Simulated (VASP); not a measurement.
A VASP 6.6.1 single-point calculation on AgI

INCAR

```
ENCUT = 520
NSW = 0
ISMEAR = -1
LDAU = .TRUE.
SIGMA = 0.02
LDAUTYPE = 2
ISIF = 2
NELM = 96
LWAVE = .FALSE.
EDIFF = 1E-7
LCHARG = .FALSE.
PREC = Accurate
LDAUL = 2 -1
LMAXMIX = 4
GGA = PE
IBRION = -1
NBANDS = 16
LREAL = .FALSE.
LDAUJ = 0 0
LASPH = .TRUE.
LDAUU = 1.0 0
```

KPOINTS

```
KPOINTS created by Atomic Simulation Environment
0
Gamma
8 8 8
0 0 0
```

POSCAR

```
Ag I
 1.0000000000000000
     0.0000000000000000    3.2346722512000001    3.2346722512000001
     3.2346722512000001    0.0000000000000000    3.2346722512000001
     3.2346722512000001    3.2346722512000001    0.0000000000000000
 Ag  I
   1   1
Cartesian
  0.0000000000000000  0.0000000000000000  0.0000000000000000
  3.2346722511999997  3.2346722511999997  3.2346722511999997
```

The recommended PBE PAW datasets give the neutral cell 18 valence electrons.

Command

```
mpirun -np 1 vasp_std
```

**Question.** Predict the outcome of this run.

**Answer.** It converged. Results: gap between bands v and c on the k mesh 1.04 eV; least direct gap on the k mesh 1.87 eV; pressure -3.3 GPa. Band v is the last that the valence electrons fill when counted band by band, and c is the next.

OSZICAR

```
N       E                     dE             d eps       ncg     rms          rms(c)
DAV:   1     0.859429417782E+02    0.85943E+02   -0.77350E+03   952   0.947E+02
DAV:   2    -0.125702178678E+01   -0.87200E+02   -0.80959E+02  1136   0.190E+02
DAV:   3    -0.423143386090E+01   -0.29744E+01   -0.29689E+01  1120   0.362E+01
DAV:   4    -0.427153396549E+01   -0.40100E-01   -0.40099E-01  1424   0.397E+00
DAV:   5    -0.427170864530E+01   -0.17468E-03   -0.17468E-03  1152   0.218E-01    0.327E+00
DAV:   6    -0.419645729184E+01    0.75251E-01   -0.13528E-01  1112   0.538E+00    0.247E+00
DAV:   7    -0.419378062138E+01    0.26767E-02   -0.40771E-02  1000   0.133E+00    0.103E+00
DAV:   8    -0.419443527400E+01   -0.65465E-03   -0.42096E-03  1176   0.589E-01    0.245E-01
DAV:   9    -0.419458515718E+01   -0.14988E-03   -0.57886E-04  1104   0.267E-01    0.647E-02
DAV:  10    -0.419457937773E+01    0.57794E-05   -0.43928E-05  1208   0.882E-02    0.263E-02
DAV:  11    -0.419459076661E+01   -0.11389E-04   -0.30413E-05  1112   0.511E-02    0.177E-02
DAV:  12    -0.419458988266E+01    0.88394E-06   -0.37427E-06  1016   0.200E-02    0.102E-02
DAV:  13    -0.419458997973E+01   -0.97066E-07   -0.20903E-07  1168   0.334E-03
   1 F= -.41945900E+01 E0= -.41945900E+01  d E =-.427271E-11
```

On sound settings PBE gives a gap of 0.92 eV on its mesh and a pressure of -3.4 GPa for the intended cell.

The VASP run behind this (2 atoms in its input) took 26 s of wall time on one MPI rank of Intel Xeon Platinum 8488C. The host was shared, so the time is rough.
